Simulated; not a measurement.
Cancellation of cutoff errors in MnPt$_{3}$

Computed with an electronic-structure code, DFT PBEsol, scalar-relativistic, plane waves, PAW.

```yaml
crystal:
  lattice:
    - [3.89700, 0.00000, 0.00000]
    - [0.00000, 3.89700, 0.00000]
    - [0.00000, 0.00000, 3.89700]
  atoms:
    - { symbol: Mn, position: [0.00000, 0.00000, 0.00000] }
    - { symbol: Pt, position: [0.00000, 0.50000, 0.50000] }
    - { symbol: Pt, position: [0.50000, 0.00000, 0.50000] }
    - { symbol: Pt, position: [0.50000, 0.50000, 0.00000] }
```

```json
{"Γ-centred k-mesh": "12×12×12", "occupation rule": "Gaussian smearing, 0.1 eV", "list of starting moments (μB, in atom order)": "4.1 0.13 0.13 0.13", "check for lower electronic states after the SCF": "on"}
```

A second cell has all atoms moved and the lattice slightly strained:

```yaml
crystal:
  lattice:
    - [3.87537, -0.04037, 0.01494]
    - [-0.04037, 3.84731, 0.00705]
    - [0.01494, 0.00705, 3.92004]
  atoms:
    - { symbol: Mn, position: [0.99784, 0.99780, 0.98333] }
    - { symbol: Pt, position: [0.98868, 0.52598, 0.51306] }
    - { symbol: Pt, position: [0.50847, 0.99803, 0.48846] }
    - { symbol: Pt, position: [0.51261, 0.49651, 0.00577] }
```

It ran on a 8×8×8 mesh, another than the first cell's, which shifts the difference by nearly the same amount at every cutoff. Both were run at several values of the cutoff; energies per atom at zero smearing, errors against the largest value (420 eV), which isn't proved converged itself.

| cutoff | error, first cell (meV) | error, second cell (meV) |
| --- | --- | --- |
| 200 eV | 10411.42 | 10353.71 |
| 250 eV | 1444.77 | 1458.54 |
| 300 eV | 142.71 | 143.96 |
| 350 eV | 8.02 | 7.99 |

**Question.** At the largest value the second cell lies 41.68 meV/atom above the first. What is the error of that difference at each value, and where does each quantity come within 1 meV/atom?

**Answer.** The error of the difference is the second cell's error less the first's:
```
cutoff difference (meV) its error (meV)
200 eV            -16.03           -57.72
250 eV             55.45            13.77
300 eV             42.94             1.25
350 eV             41.65            -0.03
```

No value below the largest brings the first cell's total energy within 1 meV/atom, while the difference is there from 350 eV on. Most of the error cancels, by a factor of about 147 in the median. A missing short wave mostly misdescribes the region near each nucleus, which both cells share; what doesn't cancel comes largely from the change of volume and bonding.

The cancellation is strong in relative terms at every cutoff, but that alone does not make a difference usable. At 200 eV the small uncancelled fraction still exceeds the splitting itself and reverses the order of the two cells, whereas from 250 eV on the distorted cell is correctly the higher one. The large common error probably comes mainly from the d states, above all Mn 3d, which has no inner shell of the same angular momentum to be orthogonal to and is therefore compact and costly in plane waves. Displacement and strain alter the tails and hybridisation of these orbitals much more than their inner parts, so the cost is nearly the same in both cells.

The remainder does not shrink with a fixed sign: it is negative at 200 eV, positive at 250 and 300 eV, and slightly negative at 350 eV. The very small last value may therefore owe something to a zero crossing, and the cancellation factor is no transferable constant. Nor does agreement in this one energy difference establish that the stress is converged at the same cutoff.

Timing: 10 timed runs behind this (PBEsol single point; inputs of 4 atoms) took 30 s to 6 min of wall time each (median 1.8 min), on one thread of Arm Neoverse V1 or Intel Xeon at 2.5 GHz (Skylake/Cascade Lake). Launch command: `dft run input.yaml --threads 1 --pin off --max-ram 2560MiB --backend cpu --events-out ev --progress --plain --runs-dir out`. The hosts were shared with other jobs. The program was a development build.
